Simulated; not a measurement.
BaRh2: which magnetic state is lowest?

The calculation used DFT r2SCAN, scalar-relativistic, plane waves, PAW.

```
CELL_PARAMETERS angstrom
0.00000 3.95741 3.95741
3.95741 0.00000 3.95741
3.95741 3.95741 0.00000
ATOMIC_POSITIONS crystal
Ba 0.50000 0.50000 0.50000
Ba 0.75000 0.75000 0.75000
Rh 0.12500 0.12500 0.62500
Rh 0.12500 0.62500 0.12500
Rh 0.12500 0.12500 0.12500
Rh 0.62500 0.12500 0.12500
```

| Quantity | Value |
| --- | --- |
| plane-wave cutoff | 500 eV |
| Γ-centred k-mesh | 8×8×8 |
| occupation rule | Gaussian smearing, 0.1 eV |
| list of starting moments (μB, in atom order) | 0 0 2.5 2.5 2.5 2.5 |
| check for lower electronic states after the SCF | off |

All runs keep this geometry, which isn't relaxed for the lowest state (largest force there 0.000 eV/Å, pressure -2.0 GPa) and needn't be a stable compound; relaxing each order can shift differences of a few meV. r2SCAN tends to overstate moments in metals, so a weak moment here may be absent in the real material. Site moments are spin moments in atom-centred spheres that scale with the neighbour distance. The states are those that the runs reached from these starts; a lower one can exist. No antiferromagnetic start is among these.

Task: Starts tried: no spin; large parallel starting moments. Which state comes out lowest, and what are the moments?

Result: Of the states reached here, with no antiferromagnetic start among them, the lowest is ferromagnetic, reached from the start “large parallel starting moments”, with site moments (μB) Rh +0.22 (×4). The next state lies only 2.99 meV/atom higher, which mesh, smearing and relaxation can turn, so the order isn't settled.

```json
{"start": "no spin", "ends": "non-magnetic", "energy above lowest (meV/atom)": "2.99", "site moments (μB)": "none over 0.05", "gap on mesh (eV)": "metal", "P (GPa)": "-2.1"}
{"start": "large parallel starting moments", "ends": "ferromagnetic", "energy above lowest (meV/atom)": "0.00", "site moments (μB)": "Rh +0.22 (×4)", "gap on mesh (eV)": "metal", "P (GPa)": "-2.0"}
```

Cost: 2 runs of about 2.1 core-minutes in all, on Intel Xeon (Skylake/Cascade Lake) (shared hosts).